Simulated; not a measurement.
CsBi₂Br₇: Electric field gradients

The cell is a computed structure from the Materials Project (it need not be an observed phase).

Space group P-1 (No. 2); a = 7.6732, b = 9.7598, c = 10.6923 Å, α = 76.01°, β = 83.64°, γ = 76.33°.

```csv
site,Wyckoff,site symmetry,x,y,z
Cs,2i,1,0.3855,0.8645,0.3118
Bi3,2i,1,0.8722,0.6394,0.6264
Bi5,2i,1,0.3070,0.7025,0.9393
Br7,2i,1,0.8645,0.8732,0.4317
Br9,2i,1,0.9680,0.7876,0.7956
Br11,2i,1,0.5007,0.7621,0.6762
Br13,2i,1,0.7596,0.4849,0.4529
Br15,2i,1,0.8951,0.3470,0.8284
Br17,2i,1,0.2712,0.9794,0.9483
Br19,2i,1,0.6234,0.6238,0.0685
```

One atom of each set is listed.

Method: Kohn–Sham DFT, PBE, plane waves and PAW, scalar-relativistic, 420 eV cutoff, Γ-centred 4×3×3 k-points, Fermi–Dirac smearing 0.02 eV.

V_zz is the principal component of the electric field gradient with the largest magnitude, η = (V_xx − V_yy)/V_zz and C_Q = eQV_zz/h.

¹³³Cs: I = 7/2, Q = -3.430 mb; 209Bi: I = 9/2, Q = -516.0 mb; ⁷⁹Br: I = 3/2, Q = 308.7 mb. Quadrupole moments are those of Pyykkö's year-2017 table.

```csv
site,atoms,first shell,V_zz (10²¹ V/m²),η,C_Q (MHz)
Cs,2,12 Br at 3.83–4.20 Å,1.16,0.52,-0.097
Bi3,2,6 Br at 2.69–3.12 Å,-19.67,0.20,245
Bi5,2,6 Br at 2.68–3.12 Å,-18.97,0.22,237
Br7,2,1 Bi at 2.69 Å,35.3,0.09,263
Br9,2,"2 Bi at 2.82–3.01 Å, angle 127°",26.8,0.74,200
Br11,2,"2 Bi at 2.86–3.03 Å, angle 123°",23.1,0.69,173
Br13,2,"2 Bi at 2.92–2.96 Å, angle 94°",-21.0,0.25,-157
Br15,2,"2 Bi at 2.78–3.12 Å, angle 127°",28.9,0.35,216
Br17,2,1 Bi at 2.68 Å,35.6,0.12,266
Br19,2,"2 Bi at 2.78–3.12 Å, angle 95°",23.6,0.84,176
```

At Bi3 and Bi5 V_zz points along its shortest bond, to Br (within 11°) in each case. At Br7 and Br17 V_zz points along its bond to Bi (within 1°) in each case. At Br9 and Br11 V_zz runs parallel to the line that joins its two neighbours (within 12°) in each case.

Spin–orbit coupling is left out, which by the program's warning shifts gradients at and beside heavy atoms such as Bi by some per cent, and by up to a factor of two.

Timing: a run of the calculation behind this (20 atoms in its input) needed 2.1 min (wall time) on one thread of Intel Xeon Platinum 8375C (Ice Lake). Command: `dft run input.yaml --threads 1 --pin off --max-ram 2560MiB --backend cpu --events-out ev --progress --plain --runs-dir out`. The host was shared, so the time is rough. The program was a development build.
